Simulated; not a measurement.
A plane-wave DFT run (scalar-relativistic PAW potentials unless the input names others): input and command.

```yaml
crystal:
  lattice:
    - [4.1181592758, 0.0, 0.0]
    - [0.0, 4.1190738635, 0.0]
    - [-2.0590796379, -2.0595369318, 3.1794045737]
  atoms:
    - { symbol: Sn, position: [0.0, 0.0, 0.0] }
    - { symbol: Se, position: [0.5, 0.5, 0.0] }
basis:
  ecutwfc: 420
kpoints:
  mp_grid: { grid: [9, 9, 11] }
hamiltonian:
  xc: pbe
scf:
  max_iter: 75
output:
  forces: true
  eigenvalues: true
  stress: true
relax:
  adjacent_minimum: "off"
  f_tol: 0.01
  max_steps: 50
  cell: { fix: [a, b, gamma], stress_tol: 0.1 }
```

```bash
dft run input.yaml --threads 4 --pin off --max-ram 10240MiB --backend cpu --events-out ev --progress --plain --runs-dir out
```

Problem. What is wrong with this input?

Solution. The program refuses it, because of no occupation method (scf.occupations: {"method": "gaussian", "width": 0.02} → not typed). With the sound run's settings it is accepted.

Abridged log:
```
Error: YAML parse error: `scf.occupations.method` is required: fixed only where the cell keeps a band gap throughout the run, explicit beside scf.occupations.values (under evaluate: without them), else a smearing such as fermi_dirac (scf.occupations.width is optional; its entry in the input reference gives the default)
```